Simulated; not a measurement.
Swapping elements in the structure of Sb

Method: DFT r2SCAN, scalar-relativistic, plane waves, PAW. Run with 500 eV cutoff, 14×14×14 k-mesh, Gaussian smearing of 0.10 eV, no spin polarisation.

Reference structure (relaxed):

Space group Pm-3m (No. 221). a = 3.088 Å, b = 3.088 Å, c = 3.088 Å, α = 90.00°, β = 90.00°, γ = 90.00°
| atom | site | symmetry | x | y | z |
| --- | --- | --- | --- | --- | --- |
| Sb | 1a | m-3m | 0.0000 | 0.0000 | 0.0000 |

Each substitution replaces an element on all its sites; cell and atoms are then relaxed within the symmetry of the start. The crystals needn't be the stable forms of their compositions. Mesh and smearing follow each crystal's size and gap, and collinear spin was kept, from parallel moments, in Cr alone; the others ran without spin polarisation.

With moments and this functional the run may sit in a state above the lowest one. A cell with an odd number of electrons and no spin polarisation is a metal by construction and may be lower with spin. Spin-orbit coupling is left out, which matters for the bands and energies of heavy elements.

Q: Rank these by volume per atom, smallest first.
A. Sc (Sb→Sc)
B. Ga (Sb→Ga)
C. Bi (Sb→Bi)
D. Sb (the start)
E. P (Sb→P)
F. Sn (Sb→Sn)
G. Cr (Sb→Cr)

A: E (14.47 Å³), B (19.09 Å³), G (19.86 Å³), A (25.74 Å³), F (28.53 Å³), D (29.43 Å³), C (34.43 Å³).

Time and hardware: 7 of the runs behind this (r2SCAN cell relaxation) needed 11 to 69 s of wall time each (median 25 s), on one thread of Arm Neoverse V1. Launch command: `dft run input.yaml --threads 1 --pin off --max-ram 2560MiB --backend cpu --events-out ev --progress --plain --runs-dir out`. The hosts were shared, and the program was a development build.
